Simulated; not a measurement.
# ThCu2P2 (P-3m1): other levels of theory at one geometry

An exercise on one series of results from a longer session: the logs are not shown, and one member is left open.

Program: an electronic-structure code. Level of theory: DFT at several levels, plane waves, PAW. These are calculated values, not measurements.

**The system as given**

It takes space group P-3m1 (No. 164, trigonal). The conventional cell has a = 4.022 Å, b = 4.022 Å, c = 6.491 Å, α = 90.00°, β = 90.00°, γ = 120.00°. Th (site symmetry -3m) has 6 P at 2.90 Å and 6 Cu at 3.30 Å as nearest neighbours. Cu (site symmetry 3m) is surrounded by 4 P at 2.40 to 2.41 Å. P (site symmetry 3m) has 4 Cu at 2.40 to 2.41 Å and 3 Th at 2.90 Å as nearest neighbours.

Coordinates:

```cif
data_structure
_symmetry_space_group_name_H-M 'P 1'
_symmetry_Int_Tables_number 1
_cell_length_a 4.0222
_cell_length_b 4.0222
_cell_length_c 6.4908
_cell_angle_alpha 90.000
_cell_angle_beta 90.000
_cell_angle_gamma 120.000
_cell_volume 90.94
loop_
_atom_site_label
_atom_site_type_symbol
_atom_site_fract_x
_atom_site_fract_y
_atom_site_fract_z
_atom_site_occupancy
Th1 Th 0.00000 0.00000 0.00000 1
Cu1 Cu 0.33333 0.66667 0.63855 1
Cu2 Cu 0.66667 0.33333 0.36145 1
P1 P 0.33333 0.66667 0.26790 1
P2 P 0.66667 0.33333 0.73210 1
```

An earlier run at PBE left this cell at 18.188 Å³/atom and 0.03 GPa (8×8×6 mesh), gap on the mesh 0.11 eV.

Levels to run: PBE+SOC; r²SCAN; PBEsol; LDA; HSE06. Hardware: 4 threads of an x86-64 CPU, shared host.

Set-up of the first run:

The input, input.yaml:

```yaml
crystal:
  lattice:
    - [4.0222375207, 0.0, 0.0]
    - [-2.0111187604, 3.483359873, 0.0]
    - [0.0, 0.0, 6.490782451]
  atoms:
    - { symbol: Th, position: [0.0, 0.0, 0.0] }
    - { symbol: Cu, position: [0.3333333333, 0.6666666667, 0.6385464197] }
    - { symbol: Cu, position: [0.6666666667, 0.3333333333, 0.3614535803] }
    - { symbol: P, position: [0.3333333333, 0.6666666667, 0.2678998877] }
    - { symbol: P, position: [0.6666666667, 0.3333333333, 0.7321001123] }
basis:
  ecutwfc: 420
  ecutrho_ratio: 4
kpoints:
  mp_grid: { grid: [8, 8, 6] }
hamiltonian:
  xc: pbe
scf:
  occupations: { method: gaussian, width: 0.05 }
output:
  forces: true
  stress: true
  eigenvalues: true
  populations: true
  hubbard: { sites: [{ species: Th, l: f }] }
  dos: { projected: true, de: 0.02 }
magnetization:
  noncollinear: true
  spin_orbit: true
```

Among the steps run: PBE+SOC; r²SCAN; PBEsol; LDA; HSE06.

One of the session's tables, all rows but one given; the rest of the session is left out.

```
  level  gap on the mesh (eV)  pressure (GPa)
    PBE                  0.11             0.0
    LDA                  0.08            -7.1
 PBEsol                     ?               ?
PBE+SOC                  0.08            -0.1
 r²SCAN                  0.26            -0.7
  HSE06                  0.42             0.0
```

Estimate the missing values for PBEsol.

The run gave: gap on the mesh (eV): 0.06; pressure (GPa): -4.5. In the column «gap on the mesh (eV)» it is the lowest.

The pressure runs from -7.1 GPa (LDA) to 0.0 GPa (PBE); a negative pressure means that level wants a smaller cell, a positive one a larger cell. The gap is widest with HSE06 (0.42 eV) and narrowest with PBEsol (0.06 eV). Total energies of different levels have different zeros and can't be compared.

To keep in mind: Warnings in the runs' records: stress exchange threshold loose, stress scf threshold loose.

Wall-clock times with 5 atoms in the input: LDA single point, 2.9 s; PBEsol single point, 3 s; r2SCAN single point, 7.7 s; PBE single point, 21 s; PBE single point with spin-orbit coupling, 35 s; HSE06 single point, 56 s. They ran on 4 threads of Arm Neoverse V2. Launch command: `dft run input.yaml --threads 4 --pin off --max-ram 6144MiB --backend cpu --events-out ev --progress --plain --runs-dir out`. This isn't a like-for-like benchmark. The machines were shared, so the times are rough. The program was a development build.
